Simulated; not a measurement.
Geometry optimisation: input, command and trajectory.

```yaml
crystal:
  lattice:
    - [3.926, 0.0, 0.0]
    - [0.0, 3.926, 0.0]
    - [0.0, 0.0, 3.926]
  atoms:
    - { symbol: Hf, position: [0.0, 0.0, 0.0] }
    - { symbol: Ir, position: [0.0, 0.5, 0.5] }
    - { symbol: Ir, position: [0.5, 0.0, 0.5] }
    - { symbol: Ir, position: [0.5, 0.5, 0.0] }
basis:
  ecutwfc: 420
kpoints:
  mp_grid: { grid: [4, 4, 4] }
hamiltonian:
  xc: pbe
scf:
  occupations: { method: gaussian, width: 0.1 }
  lower_state_search: "off"
output:
  forces: true
  stress: true
  eigenvalues: true
relax:
  adjacent_minimum: "off"
  f_tol: 0.04
  max_steps: 70
  cell: { stress_tol: 0.4 }
```

```bash
dft run input.yaml --threads 1 --pin off --max-ram 2560MiB --backend cpu --events-out ev --progress --plain --runs-dir out
```

All numbers below come from DFT PBE, scalar-relativistic, plane waves, PAW.

Of 5 frames 5 are shown, positions in Å and forces in eV/Å; the SCF threshold varies from step to step. Steps run on the plane waves of an earlier cell, with a Pulay correction in the pressure. The basis is chosen afresh for the last frame, the zero of the energies, and at times for earlier ones too; energy and pressure step there, also at an unchanged geometry. The mark taken_back stands on steps that the optimiser undid.

```xyz
4
Lattice="3.9260 0.0000 0.0000 0.0000 3.9260 0.0000 0.0000 0.0000 3.9260" Properties=species:S:1:pos:R:3:forces:R:3 pbc="T T T" step=1 free_energy_over_end_meV_per_atom=13.79 pressure_GPa=9.42
Hf    0.0000    0.0000    0.0000    0.0000    0.0000    0.0000
Ir    0.0000    1.9630    1.9630    0.0000    0.0000    0.0000
Ir    1.9630    0.0000    1.9630    0.0000    0.0000    0.0000
Ir    1.9630    1.9630    0.0000    0.0000    0.0000    0.0000
4
Lattice="4.0593 0.0000 0.0000 0.0000 4.0593 0.0000 0.0000 0.0000 4.0593" Properties=species:S:1:pos:R:3:forces:R:3 pbc="T T T" step=2 free_energy_over_end_meV_per_atom=60.76 pressure_GPa=-16.17 taken_back
Hf    0.0000    0.0000    0.0000    0.0000    0.0000    0.0000
Ir    0.0000    2.0297    2.0297    0.0000    0.0000    0.0000
Ir    2.0297    0.0000    2.0297    0.0000    0.0000    0.0000
Ir    2.0297    2.0297    0.0000    0.0000    0.0000    0.0000
4
Lattice="3.9730 0.0000 0.0000 0.0000 3.9730 0.0000 0.0000 0.0000 3.9730" Properties=species:S:1:pos:R:3:forces:R:3 pbc="T T T" step=3 free_energy_over_end_meV_per_atom=0.54 pressure_GPa=-1.16
Hf    0.0000    0.0000    0.0000    0.0000    0.0000    0.0000
Ir    0.0000    1.9865    1.9865    0.0000    0.0000    0.0000
Ir    1.9865    0.0000    1.9865    0.0000    0.0000    0.0000
Ir    1.9865    1.9865    0.0000    0.0000    0.0000    0.0000
4
Lattice="3.9677 0.0000 0.0000 0.0000 3.9677 0.0000 0.0000 0.0000 3.9677" Properties=species:S:1:pos:R:3:forces:R:3 pbc="T T T" step=4 free_energy_over_end_meV_per_atom=0.27 pressure_GPa=-0.07
Hf    0.0000    0.0000    0.0000    0.0000    0.0000    0.0000
Ir    0.0000    1.9839    1.9839    0.0000    0.0000    0.0000
Ir    1.9839    0.0000    1.9839    0.0000    0.0000    0.0000
Ir    1.9839    1.9839    0.0000    0.0000    0.0000    0.0000
4
Lattice="3.9677 0.0000 0.0000 0.0000 3.9677 0.0000 0.0000 0.0000 3.9677" Properties=species:S:1:pos:R:3:forces:R:3 pbc="T T T" step=5 free_energy_over_end_meV_per_atom=0.00 pressure_GPa=-0.09
Hf    0.0000    0.0000    0.0000    0.0000    0.0000    0.0000
Ir    0.0000    1.9839    1.9839    0.0000    0.0000    0.0000
Ir    1.9839    0.0000    1.9839    0.0000    0.0000    0.0000
Ir    1.9839    1.9839    0.0000    0.0000    0.0000    0.0000
```

Time: 5.8 s on 1 thread of Intel(R) Xeon(R) 6975P-C (Granite Rapids), on a shared host, peak memory 0.4 GiB.

The k mesh is coarse. Spin–orbit coupling is left out, which can shift energies with elements as heavy as these.